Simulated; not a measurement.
TaRu: distorted cells

Level of theory: DFT PBE, scalar-relativistic, plane waves, PAW.

Plane waves to 420 eV, a k mesh through Γ of 12×12×12 on the computed 2-atom cell and Gaussian smearing (0.10 eV); no spin polarisation.

Reference cell:

```
Ta Ru
1.0
     3.05300    0.00000    0.00000
     0.00000    3.05300    0.00000
     0.00000    0.00000    3.38900
Ta Ru
1 1
Direct
  0.50000 0.50000 0.50000
  0.00000 0.00000 0.00000
```

Each variant moves atoms of this cell by the vectors given, if any (Å), and then applies a symmetric strain (tensor components, Cartesian axes). The reference cell isn't relaxed at this level. Energies are per atom at zero smearing, counted from the lowest variant. Pressure is positive in compression.

1. strain (xx yy zz yz xz xy, %) 0.60 0.60 0.25 0.03 0.03 2.00; moves: Ta1 (0.008, 0.008, 0.059); Ru2 (-0.008, -0.008, -0.059)
2. no strain; moves: Ru2 (0.112, 0.016, 0.358)
3. strain (xx yy zz yz xz xy, %) 0.07 -2.43 -1.90 0.00 0.00 -2.00; moves: Ta1 (-0.124, 0.217, 0.000); Ru2 (0.124, -0.217, 0.000)

| variant | ΔE (meV/atom) | P (GPa) | largest force (eV/Å) | space group |
| --- | --- | --- | --- | --- |
| 1 | 0.0 | 0.78 | 0.63 | Cm |
| 2 | 221.4 | 15.25 | 2.97 | P1 |
| 3 | 433.1 | 34.86 | 3.53 | Pm |

Spin–orbit coupling is left out, which can shift energies with elements as heavy as these.

Run times: 3 timed runs behind this (PBE single point; inputs of 2 atoms) needed 42 to 99 s of wall time each, on one thread (processor not recorded). Launch command: `dft run input.yaml --threads 1 --pin off --max-ram 1331MiB --backend cpu --events-out ev --progress --plain --runs-dir out`. The program was a development build.
